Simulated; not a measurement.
A crystal relaxed with r2SCAN in a plane-wave code has space group C2/c (No. 15) and a = 6.593 Å, b = 4.168 Å, c = 7.330 Å, β = 106.7°.

```
atom  site       x       y       z
  Ca    4e  0.0000  0.8228  0.7500
  Xx    8f  0.7827  0.3598  0.5592
```

With r2SCAN the valence top lies at k = (0.219, -0.229, 0) and the conduction bottom at Y₂, 2.31 eV higher; the smallest vertical gap, at Y₂, is 3.00 eV. HSE06 gives an indirect gap of 3.28 eV, from k = (0.219, -0.229, 0) to Y₂; the least direct gap is 4.03 eV at Y₂. Meshes: r2SCAN 8×8×4, HSE06 4×4×2. r2SCAN's ε∞ is 3.4, 3.8 and 3.8 along x, y and z.

**Question.** Which element is Xx?
A. Si
B. C
C. Pb
D. Sn

**Answer.** B. Xx is C: CaC₂ (C2/c) from a database structure. Ca is surrounded by 8 C at 2.56–2.82 Å; C is surrounded by 1 C at 1.25 Å and 4 Ca at 2.56–2.82 Å.

Calculated for a static, non-magnetic cell.

Where an edge lies off the special points, it is a point of the mesh or the k point where a search put PBE's edge or least direct gap, reused for the other functionals, whose own edges may lie a little apart.

Coordinates of k points refer to the reciprocal vectors of the primitive cell of the runs.

The meshes of the hybrids are coarse, so their gaps aren't converged to the digits shown.

Timing: 8 timed runs behind this (inputs of 6 atoms) took 3 s to 1.9 min of wall time each (median 20 s), on 4 threads of Arm Neoverse V1. Among them: PBE band structure, 4.1 s; r2SCAN single point, 8.8 s; r2SCAN relaxation, 30 s; HSE06 single point, 35 s. The times give a sense of scale, and aren't a controlled comparison. The hosts were shared, so the times are rough. The program was a development build.
